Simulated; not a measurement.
Structure: CdGa2Te4 (I-4) from a database structure, at its r2SCAN minimum. The symmetry is I-4 (No. 82, tetragonal); a = 6.220 Å, c = 11.876 Å in the conventional setting, 32.82 Å³ an atom. Around Cd lie 4 Te at 2.84 Å; around Ga lie 4 Te at 2.65 Å; around Ga lie 4 Te at 2.64 Å; around Te lie 2 Ga at 2.64–2.65 Å and 1 Cd at 2.84 Å.

```cif
data_structure
_symmetry_space_group_name_H-M 'P 1'
_symmetry_Int_Tables_number 1
_cell_length_a 7.3897
_cell_length_b 7.3897
_cell_length_c 7.3897
_cell_angle_alpha 130.220
_cell_angle_beta 130.220
_cell_angle_gamma 73.055
_cell_volume 229.76
loop_
_atom_site_label
_atom_site_type_symbol
_atom_site_fract_x
_atom_site_fract_y
_atom_site_fract_z
_atom_site_occupancy
Cd1 Cd 0.00000 0.00000 0.00000 1
Ga1 Ga 0.25000 0.75000 0.50000 1
Ga2 Ga 0.50000 0.50000 0.00000 1
Te1 Te 0.11800 0.58935 0.98195 1
Te2 Te 0.86394 0.88200 0.47135 1
Te3 Te 0.41065 0.39259 0.52865 1
Te4 Te 0.60741 0.13606 0.01805 1
```

The questions ask for values computed with an electronic-structure code on this geometry. Calculated for a static, non-magnetic cell.

Given (6×6×6 mesh): The r2SCAN gap is direct at Γ: 1.60 eV.

(1) What does PBE+SOC give for the gap (6×6×6 mesh)?

(2) How does the gap change from r2SCAN to r2SCANh (4×4×4)?

(3) Order these levels by the gap that they give, smallest first.
A. PBE0
B. LDA
C. r2SCANh
D. DDH-PBE0
E. PBE
F. r2SCAN
G. HSE06

Answers

(1) PBE+SOC gives a direct gap of 0.88 eV at Γ. Spin-orbit coupling itself accounts for -0.28 eV. The gap differs by -0.72 eV from r2SCAN's.

(2) r2SCANh gives a direct gap of 2.08 eV at Γ. The gap differs by +0.48 eV from r2SCAN's.

(3) B (0.97 eV), E (1.16 eV), F (1.60 eV), D (1.71 eV), G (1.95 eV), C (2.08 eV), A (2.55 eV).

Only the levels marked +SOC include spin-orbit coupling.

Time and hardware: 11 timed runs behind this (inputs of 7 atoms; 1 unconverged or failed) lasted 8.2 s to 6.2 min of wall time each (median 1.7 min), on 2 threads of AMD EPYC 7R13 (Zen 3), plus one NVIDIA H100 GPU for 5 of the runs. For example: LDA single point, 26 s on 2 threads; r2SCAN single point, 51 s on 2 threads; HSE06 single point, 1.8 min on one NVIDIA H100 GPU, with 2 threads; r2SCAN relaxation, 2.9 min on 2 threads. This isn't a like-for-like benchmark. The hosts were shared, so the times are rough. The program was a development build.
